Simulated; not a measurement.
**Hf2Si: how settings move the results**

An exercise on one series of results from a longer session: the logs are not shown, and one member is left open.

Program: an electronic-structure code. Level of theory: DFT r2SCAN, scalar-relativistic, plane waves, PAW for the base; runs at other levels say so in their headings and inputs. These are calculated values, not measurements.

1 further run of the same task is left out (set aside as unsound or not needed). Runs told in other sessions of the task aren't counted.

### The starting structure

Symmetry: I4/mcm, No. 140, tetragonal system. The conventional cell has a = 6.551 Å, b = 6.551 Å, c = 5.166 Å, α = 90.00°, β = 90.00°, γ = 90.00°. Around Hf (site symmetry m2m) lie 4 Si at 2.79 Å and 3 Hf at 2.90 to 3.11 Å. Si (site symmetry 422) has 2 Si at 2.58 Å and 8 Hf at 2.79 Å in its first shell of neighbours.

As a file:

```cif
data_structure
_symmetry_space_group_name_H-M 'P 1'
_symmetry_Int_Tables_number 1
_cell_length_a 5.3035
_cell_length_b 5.3035
_cell_length_c 5.3035
_cell_angle_alpha 103.720
_cell_angle_beta 103.720
_cell_angle_gamma 121.712
_cell_volume 110.83
loop_
_atom_site_label
_atom_site_type_symbol
_atom_site_fract_x
_atom_site_fract_y
_atom_site_fract_z
_atom_site_occupancy
Hf1 Hf 0.84351 0.65649 0.50000 1
Hf2 Hf 0.34351 0.84351 0.18703 1
Hf3 Hf 0.15649 0.34351 0.50000 1
Hf4 Hf 0.65649 0.15649 0.81297 1
Si1 Si 0.75000 0.75000 0.00000 1
Si2 Si 0.25000 0.25000 0.00000 1
```

Source of the structure: the Materials Project (structure only). It is taken as it stands there.

### The base input

The input, input.yaml:

```yaml
crystal:
  lattice:
    - [-3.275352224, 3.275352224, 2.582823393]
    - [3.275352224, -3.275352224, 2.582823393]
    - [3.275352224, 3.275352224, -2.582823393]
  atoms:
    - { symbol: Hf, position: [0.84351362, 0.65648638, 0.5] }
    - { symbol: Hf, position: [0.34351362, 0.84351362, 0.18702724] }
    - { symbol: Hf, position: [0.15648638, 0.34351362, 0.5] }
    - { symbol: Hf, position: [0.65648638, 0.15648638, 0.81297276] }
    - { symbol: Si, position: [0.75, 0.75, 0.0] }
    - { symbol: Si, position: [0.25, 0.25, 0.0] }
basis:
  ecutwfc: 500
kpoints:
  mp_grid: { grid: [10, 10, 10] }
hamiltonian:
  xc: r2scan
scf:
  occupations: { method: gaussian, width: 0.1 }
output:
  forces: true
  stress: true
  eigenvalues: true
  populations: true
```

Its results, from an earlier run: -10702.5202 eV/atom at zero smearing, pressure 0.45 GPa, largest force 0.012 eV/Å, no gap on the mesh, in 8 SCF cycles and 65 s.

The first run:

The input, input.yaml:

```yaml
crystal:
  lattice:
    - [-3.275352224, 3.275352224, 2.582823393]
    - [3.275352224, -3.275352224, 2.582823393]
    - [3.275352224, 3.275352224, -2.582823393]
  atoms:
    - { symbol: Hf, position: [0.84351362, 0.65648638, 0.5] }
    - { symbol: Hf, position: [0.34351362, 0.84351362, 0.18702724] }
    - { symbol: Hf, position: [0.15648638, 0.34351362, 0.5] }
    - { symbol: Hf, position: [0.65648638, 0.15648638, 0.81297276] }
    - { symbol: Si, position: [0.75, 0.75, 0.0] }
    - { symbol: Si, position: [0.25, 0.25, 0.0] }
basis:
  ecutwfc: 420
kpoints:
  mp_grid: { grid: [10, 10, 10] }
hamiltonian:
  xc: lda
scf:
  occupations: { method: gaussian, width: 0.1 }
output:
  forces: true
  stress: true
  eigenvalues: true
  write_density: true
  write_potential: true
  elf: true
  volumetric_format: npy
relax:
  adjacent_minimum: "off"
  f_tol: 0.01
  max_steps: 60
  cell: { stress_tol: 0.05 }
```

Launch:

```bash
dft run input.yaml --threads 1 --pin off --max-ram 2560MiB --backend cpu --events-out ev --progress --plain --runs-dir out
```

Steps of the session up to this table: Relaxing with functional LDA; Relaxing with functional PBEsol; Relaxing with functional PBE; Relaxation, functional: r2SCAN.

One of the session's tables, all rows but one given; the rest of the session is left out.

It belongs to the step «The sweep of the functional of a full relaxation side by side». 

| functional | a (Å) | c (Å) | volume (Å³/atom) |
| --- | --- | --- | --- |
| LDA | 6.449 | 5.104 | 17.69 |
| PBEsol | 6.511 | 5.143 | 18.17 |
| PBE | ? | ? | ? |
| r2SCAN | 6.560 | 5.168 | 18.53 |

**Question.** Estimate the row for PBE.

**Answer.** a (Å): 6.584; c (Å): 5.193; volume (Å³/atom): 18.76. In the column «a (Å)» it is the highest.

Wall-clock times with 6 atoms in the input, where recorded: r2SCAN single point, 95 s; PBE cell relaxation, 2.5 min; LDA cell relaxation, 2.9 min; PBEsol cell relaxation, 3 min; r2SCAN cell relaxation, 4.2 min. They ran on one thread of Intel Xeon Platinum 8488C (Sapphire Rapids) or virtual AMD Turin (Zen 5). This isn't a like-for-like benchmark. The hosts were shared, so the times are rough. The program was a development build.
